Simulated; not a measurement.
NaH: the effect of functional

The system is NaH.

```
CELL_PARAMETERS angstrom
0.00000 2.45616 2.45616
2.45616 0.00000 2.45616
2.45616 2.45616 0.00000
ATOMIC_POSITIONS crystal
Na 0.00000 0.00000 0.00000
H 0.50000 0.50000 0.50000
```

The cell isn't the ideal one: volume scaled by 1.02.

Alike in all runs:

| Item | Value |
| --- | --- |
| Program | unnamed code |
| Task | single point |
| Potentials or basis | all-electron LAPW, scalar-relativistic |
| Basis error allowed | 0.001 eV/atom |
| k mesh | 9 × 9 × 9 |
| Occupations | fermi-dirac, width 0.05 eV |
| Spin | no spin polarisation |

```csv
functional,cutoff,gap on the mesh (eV),pressure (GPa)
LDA,149 eV (chosen from the basis error),?,?
PBEsol,149 eV (chosen from the basis error),3.79,-1.6
r2SCAN,150 eV (chosen from the basis error),4.57,-1.6
```

Problem. What does the run with functional LDA give?

Solution. gap on the mesh 3.64 eV; pressure -2.9 GPa.

Caveats: an odd mesh through Γ misses points on the zone boundary, where band edges often lie.

Runs at the PBE level aren't shown here.

Wall-clock times with 2 atoms in the input: PBEsol single point, 1.4 s; r2SCAN single point, 1.6 s; LDA single point, 2.3 s. They ran on one thread of Intel Xeon 6975P-C (Granite Rapids). Each time covers all that its run computed. The hosts were shared, so the times are rough. The program was a development build.
